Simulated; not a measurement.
# Trial inputs on ScS

All trials start from this input:

```yaml
crystal:
  lattice:
    - [0.0, 2.583, 2.583]
    - [2.583, 0.0, 2.583]
    - [2.583, 2.583, 0.0]
  atoms:
    - { symbol: Sc, position: [0.5, 0.5, 0.5] }
    - { symbol: S, position: [0.0, 0.0, 0.0] }
basis:
  ecutwfc: 420
kpoints:
  mp_grid: { grid: [6, 6, 6] }
hamiltonian:
  xc: pbe
scf:
  occupations: { method: gaussian, width: 0.1 }
output:
  forces: true
  stress: true
  eigenvalues: true
```

Command:

```bash
dft run input.yaml --threads 1 --pin off --max-ram 1331MiB --backend cpu --events-out ev --progress --plain --runs-dir out
```

The run converges in 6 SCF iterations on 16 irreducible k-points: pressure 3.12 GPa, no gap.

Settings here are deliberately varied, not converged. Each trial's input is given as a difference from the reference's; energies are extrapolated to zero smearing where there is one, and pressure is positive in compression.

Trial 1:

```diff
 basis:
-  ecutwfc: 420
+  ecutwfc: "43 Ry"
 kpoints:
-  mp_grid: { grid: [6, 6, 6] }
+  mp_grid: { grid: [2, 6, 4] }
+  band_path: { path: [[0, 0, 0], [0.5, 0, 0], [0.5, 0.5, 0.5]], npoints: 8 }
 hamiltonian:
-  xc: pbe
+  xc: pbesol
 scf:
+  convergence: { dr2_threshold: "1e-8 eV" }
```

What happens?

The run converges in 6 SCF iterations on 21 irreducible k-points: pressure -1.26 GPa, no gap. It warns that the SCF threshold is loose for the stress; that the mesh lowers the symmetry.

Trial 2:

```diff
 basis:
-  ecutwfc: 420
+  ecutwfc: 330
+  ecutrho_ratio: 2
 scf:
+  max_iter: 73
```

How does this run end?

The run converges in 6 SCF iterations on 16 irreducible k-points: energy 1.68 meV per atom above the reference, pressure 3.22 GPa, no gap. It warns that the cutoff lies under the recommended one, 420 eV for these potentials.

Trial 3:

```diff
 scf:
+  n_extra_bands: 20
```

How does this run end?

The run converges in 6 SCF iterations on 16 irreducible k-points: the reference's energy to 0.01 meV per atom, pressure 3.12 GPa, no gap.

Trial 4:

```diff
 basis:
-  ecutwfc: 420
+  ecutwfc: "17 Ha"
 kpoints:
-  mp_grid: { grid: [6, 6, 6] }
+  mp_grid: { grid: [6, 2, 3], shift: [0.5, 0.5, 0] }
 scf:
-  occupations: { method: gaussian, width: 0.1 }
+  occupations: { method: tetrahedron_uncorrected }
```

How does this run end?

The run converges in 6 SCF iterations on 18 irreducible k-points: energy 125 meV per atom above the reference, pressure 4.98 GPa, no gap. It warns that the printed bands weren't solved further after the SCF; that the mesh lowers the symmetry.

Trial 5:

```diff
 basis:
-  ecutwfc: 420
+  ecutwfc: "9 Ha"
 kpoints:
-  mp_grid: { grid: [6, 6, 6] }
+  mp_grid: { kspacing: 0.65 }
 hamiltonian:
+  pseudopotentials: { kind: nc }
 output:
-  forces: true
+  forces: false
+relax:
+  adjacent_minimum: "off"
+  f_tol: 0.004
+  max_steps: 10
```

What happens?

The relaxation ends after 1 step and 7 SCF iterations, 0.00 meV per atom in free energy under its start, at 17.23 Å³/atom: pressure 6.65 GPa (unreliable at so low a cutoff), no gap. It warns that the cutoff lies under the recommended one, 1061 eV for these potentials; that the SCF threshold is loose for the stress.

Trial 6:

```diff
-basis:
-  ecutwfc: 420
+basis: {}
 scf:
+  n_extra_bands: 0
+  max_iter: 50
```

What happens?

The program refuses the input:

```text
Error: inconsistent input (scf.n_extra_bands, scf.occupations.method): n_bands = 9 leaves no empty band above the 9 bands per channel that the deck's 17 electrons occupy, and the occupations search for the Fermi level (a smearing at a finite width, or tetrahedra): a level found among occupied bands alone can fill a metal as an insulator …
```

Next try, with these keys changed back:

```diff
 scf:
-  n_extra_bands: 0
```

The run converges in 6 SCF iterations on 16 irreducible k-points: the reference's energy to 0.01 meV per atom, pressure 3.12 GPa, no gap.

Wall time of the runs with 2 atoms in the input, where recorded: PBE relaxation, 0.8 s; PBE single point (5 runs), 2 to 2.3 s each; PBEsol single point, 4.5 s. They ran on one thread (processor not recorded). Each time covers all that its run computed. The program was a development build.
